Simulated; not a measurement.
CuO (Tenorite):

```
CELL_PARAMETERS angstrom
2.34185 -1.71130 0.00000
2.34185 1.71130 0.00000
-0.85003 0.00000 5.05787
ATOMIC_POSITIONS crystal
Cu 0.50000 0.00000 0.50000
Cu 0.00000 0.50000 0.00000
O 0.41840 0.58160 0.75000
O 0.58160 0.41840 0.25000
```

Base run:

- Program: an electronic-structure code
- Functional: PBEsol
- Potentials or basis: all-electron LAPW, scalar-relativistic
- Cutoff: 406 eV
- Density cutoff: 1625 eV
- Basis error allowed: 0.002 eV/atom
- k mesh: 10 × 10 × 5
- Occupations: fermi-dirac, width 0.05 eV
- Spin: no spin polarisation

Its results: band gap on the k mesh none (metal or under the smearing width); pressure -2.7 GPa; largest force 0.358 eV/Å.

Task: The run is repeated on the same cell with these changes: hubbard terms from none to Cu d U = 4 eV. What comes out?

Result: Band gap on the k mesh none (metal or under the smearing width); pressure -0.9 GPa; largest force 0.258 eV/Å.

Caveats: the run has no spin polarisation; semilocal functionals often make such compounds metallic where correlation or magnetic order opens a gap, which also shifts bond lengths (some runs); U is the effective U less J, on atomic orbitals that reach past the spheres (some runs); U without spin polarisation on a metal has little footing (some runs).

Not every run made on this cell is shown here.

Timing: of two timed runs behind this (inputs of 4 atoms), the shorter needed 24 s of wall time and the longer 30 s, on 2 threads of Intel Xeon 6975P-C (Granite Rapids). Launch command: `dft run input.yaml --threads 2 --pin off --max-ram 8192MiB --backend cpu --events-out ev --progress --plain --runs-dir out`. The hosts were shared, and the program was a development build.
